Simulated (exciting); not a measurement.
# MnV: single point with PBE

The system is MnV.

```
CELL_PARAMETERS angstrom
2.90000 0.00000 0.00000
0.00000 2.90000 0.00000
0.00000 0.00000 2.90000
ATOMIC_POSITIONS crystal
Mn 0.00000 0.00000 0.00000
V 0.50000 0.50000 0.50000
```

```yaml
Program: exciting sodium
Task: single point
Functional: PBE
Potentials_or_basis: all-electron LAPW+lo, shipped species files, valence relativity iora*
rgkmax: 9
k_mesh: 9 × 9 × 9
Occupations: gaussian, width 0.1 eV
Spin: collinear spin, ferromagnetic start
outputlevel: normal
reducebf: 0.5
gmaxvr_cutoff_of_density_and_potential: 14 1/bohr
lmaxapw_and_lmaxmat: 10
lmaxvr: 8
nempty: 28
Valence_relativity: iora*
epsengy: 1e-05 Ha
epspot: 1e-05 Ha
maxscl: 90
Muffin-tin_radii: Mn 2.0, V 2.0 bohr
```

```
Band gap on the k mesh                            : none (metal or under the smearing width)
Net moment                                        : 0.00 μB per cell
All electrons inside the program's atomic spheres : Mn 23.02; V 20.66 (radii Mn 2.0, V 2.0 bohr)
Density of states at the Fermi level              : 0.91 states/eV per cell
```

Levels at points of the mesh, in eV from the Fermi level:
Spin up:
```
           k point  band 12  band 13  band 14  band 15  band 16  band 17
(0.00, 0.00, 0.00)    -0.85    -0.85    -0.85     1.19     1.19     2.58
```
Spin down:
| k point | band 11 | band 12 | band 13 | band 14 | band 15 | band 16 | band 17 | band 18 |
| --- | --- | --- | --- | --- | --- | --- | --- | --- |
| (0.00, 0.00, 0.00) | -3.98 | -0.85 | -0.85 | -0.85 | 1.19 | 1.19 | 2.58 | 2.58 |

Wall time 2.2 min on 1 thread of Arm Neoverse V2 (shared host), peak memory 0.16 GiB.

Caveat: the starting moments collapsed, and a magnetic state may lie lower; the log's total energy holds no entropy term; the free energy is that total less TS from the occupations.
